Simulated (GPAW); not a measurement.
The system is Os.

```xyz
2
Lattice="2.7341 0.0000 0.0000 -1.3671 2.3678 0.0000 0.0000 0.0000 4.3197" Properties=species:S:1:pos:R:3 pbc="T T T"
Os    1.3671    0.7893    3.2398
Os    0.0000    1.5785    1.0799
```

```yaml
Program: GPAW 26.7.0
Task: relaxation of cell and atoms
Functional: SOGGA
Potentials_or_basis: PAW data sets generated in the run's folder for this functional
Cutoff: 600 eV
Basis: pw
k_mesh: 8 × 8 × 5
Occupations: fermi-dirac, width 0.05 eV
Spin: no spin polarisation
```

At the start: pressure -6.2 GPa; volume 13.98 Å³/atom.

Task: How do energy, volume and symmetry change on relaxing?

Result: Over 13 steps the energy falls by 3.9 meV/atom and the volume is 13.78 Å³/atom (-1.4 %); space group P6_3/mmc (No. 194, to 0.05 Å).

The path:
```tsv
step	energy change (eV)	largest force (eV/Å)	pressure (GPa)	volume (Å³)
1	0.0000	0.0000	-6.18	27.96
2	-0.0063	0.0000	-2.83	27.74
3	-0.0068	0.0000	2.28	27.42
4	-0.0071	0.0000	1.95	27.44
5	-0.0075	0.0000	1.35	27.47
6	-0.0078	0.0000	0.56	27.52
7	-0.0079	0.0000	-0.31	27.58
8	-0.0079	0.0000	-0.30	27.58
9	-0.0079	0.0000	-0.27	27.57
10	-0.0079	0.0000	-0.24	27.57
11	-0.0079	0.0000	-0.20	27.57
12	-0.0079	0.0000	-0.16	27.57
13	-0.0079	0.0000	-0.11	27.56
```

Final structure:
```yaml
crystal:
  lattice:
    - [2.72065, 0.00000, 0.00000]
    - [-1.36032, 2.35615, 0.00000]
    - [0.00000, 0.00000, 4.29991]
  atoms:
    - { symbol: Os, position: [0.66667, 0.33333, 0.75000] }
    - { symbol: Os, position: [0.33333, 0.66667, 0.25000] }
```

Caveat: the real-space grid changes only in steps as the cell moves.

Time and hardware: the SOGGA cell relaxation behind this (2 atoms in its input) took 2.7 min of wall time on one thread of Arm Neoverse V1. The host was shared with other jobs, which can slow a run.
